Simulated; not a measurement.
# Field gradients of Na2PdF6 from run to run

Cell of run 1: a Materials Project structure (computed, not necessarily an observed phase).

```cif
data_Na2PdF6
_symmetry_space_group_name_H-M 'P321'
_symmetry_Int_Tables_number 150
_cell_length_a 9.1836
_cell_length_b 9.1836
_cell_length_c 5.0919
_cell_angle_alpha 90.000
_cell_angle_beta 90.000
_cell_angle_gamma 120.000
loop_
_atom_site_label
_atom_site_type_symbol
_atom_site_symmetry_multiplicity
_atom_site_Wyckoff_symbol
_atom_site_fract_x
_atom_site_fract_y
_atom_site_fract_z
Na1 Na 3 f 0.2975 0.0000 0.5000
Na4 Na 3 e 0.6313 0.0000 0.0000
Pd7 Pd 2 d 0.3333 0.6667 0.4937
Pd9 Pd 1 a 0.0000 0.0000 0.0000
F10 F 6 g 0.4680 0.2484 0.2928
F16 F 6 g 0.1073 0.2005 0.2093
F22 F 6 g 0.1359 0.5480 0.2795
```

One atom of each set is listed.

Relaxed positions (PBE, cell held):

Na1 (0.2968, 0.0000, 0.5000)
Na4 (0.6309, 0.0000, 0.0000)
Pd7 (0.3333, 0.6667, 0.4934)
Pd9 (0.0000, 0.0000, 0.0000)
F10 (0.4675, 0.2478, 0.2907)
F16 (0.1085, 0.2012, 0.2104)
F22 (0.1357, 0.5468, 0.2765)

All runs are DFT with the program (plane waves and PAW, scalar-relativistic unless spin–orbit coupling is named, Γ-centred meshes, Fermi–Dirac smearing where given) in this cell.

Run 1: PBE, atoms as given; 420 eV, 3×3×5 k-points, smearing 0.02 eV.
Run 2: PBE, atoms relaxed; 420 eV, 3×3×5 k-points, smearing 0.02 eV.
Run 3: r2SCAN, at the relaxed atoms; 500 eV, 3×3×5 k-points, smearing 0.02 eV.
Run 4: PBE with spin–orbit coupling, at the relaxed atoms; 420 eV, 3×3×5 k-points, smearing 0.02 eV.

Problem. What does each run give, and what moves the gradients most?

Solution. 

```csv
run,Pd7 V_zz (η),F10 V_zz (η),F16 V_zz (η),F22 V_zz (η)
1,-0.61 (0.00),21.7 (0.10),21.5 (0.10),21.8 (0.11)
2,-0.41 (0.00),21.9 (0.10),21.6 (0.09),22.0 (0.11)
3,-0.37 (0.00),21.8 (0.10),21.5 (0.08),21.9 (0.10)
4,-0.39 (0.00),21.8 (0.10),21.5 (0.09),21.9 (0.11)
```

V_zz in 10²¹ V/m²; 4 of the 7 sets of like atoms are followed. Against run 1, the gradient tensors on these sites move by at most 0.42 in run 2 (F22), 0.42 in run 3 (F22), 0.38 in run 4 (F22). Taken one at a time, the positions of the atoms (as given or relaxed) move the tensors on these sites by up to 0.42 (largest principal value of the change, on F22), the functional (r2SCAN with its higher cutoff) by 0.14 (F16), spin–orbit coupling by 0.09 (F10).

With these PAW files V_zz is typically within 2 to 3 % of all-electron values, but misses above 10 % occur on Pd. In run 3 the atoms aren't at the calculated equilibrium (largest force 0.32 eV/Å).

Run times: 4 timed runs behind this (inputs of 27 atoms) needed 61 s to 14 min of wall time each, on 2 threads of Arm Neoverse V1. Launch command: `dft run input.yaml --threads 2 --pin off --max-ram 5120MiB --backend cpu --events-out ev --progress --plain --runs-dir out`. The hosts were shared, and the program was a development build.
